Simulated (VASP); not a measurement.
**Sr3SnO: relaxation of cell and atoms with revPBE+D3**

Crystal: Sr3SnO.

```
CELL_PARAMETERS angstrom
5.12000 0.00000 0.00000
0.00000 5.12000 0.00000
0.00000 0.00000 5.12000
ATOMIC_POSITIONS crystal
Sn 0.00000 0.00000 0.00000
Sr 0.50000 0.50000 0.00000
Sr 0.50000 0.00000 0.50000
Sr 0.00000 0.50000 0.50000
O 0.50000 0.50000 0.50000
```

```
Program                : VASP 6.6.1
Task                   : relaxation of cell and atoms
Functional             : revPBE
Dispersion             : D3
Potentials or basis    : VASP PAW PBE potentials, release 64 (Sn_d, Sr_sv, O)
Cutoff                 : 600 eV
k mesh                 : 5 × 5 × 5
Occupations            : fermi-dirac, width 0.05 eV
Spin                   : no spin polarisation
Further INCAR settings : ALGO = Normal; EDIFF = 1e-07; IBRION = 2; EDIFFG = -0.02; NSW = 40; ISIF = 3
```

```json
{"Relaxed volume": "27.33 Å³/atom", "Relaxed cell": "a = 5.151 Å, b = 5.151 Å, c = 5.151 Å, α = 90.00°, β = 90.00°, γ = 90.00°", "Space group after relaxing (to 0.05 Å)": "Pm-3m (No. 221)", "Energy gained by relaxing": "1.0 meV/atom", "Ionic steps": "2", "Pressure after relaxing": "0.0 GPa", "Band gap on the k mesh": "none (metal or under the smearing width)", "Dispersion energy per atom": "-0.308 eV"}
```

Step by step:
```tsv
step	energy change (eV)	largest force (eV/Å)	pressure (GPa)	volume (Å³)
1	0.0000	0.0000	0.74	134.22
2	-0.0051	0.0000	-0.04	136.64
```

Final structure:
```
CELL_PARAMETERS angstrom
5.15058 0.00000 0.00000
0.00000 5.15058 0.00000
0.00000 0.00000 5.15058
ATOMIC_POSITIONS crystal
Sn 0.00000 0.00000 0.00000
Sr 0.50000 0.50000 0.00000
Sr 0.50000 0.00000 0.50000
Sr 0.00000 0.50000 0.50000
O 0.50000 0.50000 0.50000
```

Levels at points of the mesh, in eV from the Fermi level:
| k point | band 21 | band 22 | band 23 | band 24 | band 25 | band 26 | band 27 | band 28 | band 29 | band 30 |
| --- | --- | --- | --- | --- | --- | --- | --- | --- | --- | --- |
| (0.00, 0.00, 0.00) | -3.49 | -3.49 | -0.16 | -0.16 | 0.04 | 0.04 | 0.04 | 0.63 | 0.63 | 0.63 |

Run time: 73 s on 1 thread of Intel(R) Xeon(R) Platinum 8488C (Sapphire Rapids), on a shared host, peak memory 0.29 GiB.

Caveat: the PAW data sets were made with another functional, which shifts forces and pressure a little; pairwise dispersion overbinds metals, which lowers pressure and volume. Zero-point motion and thermal expansion aren't in these numbers.
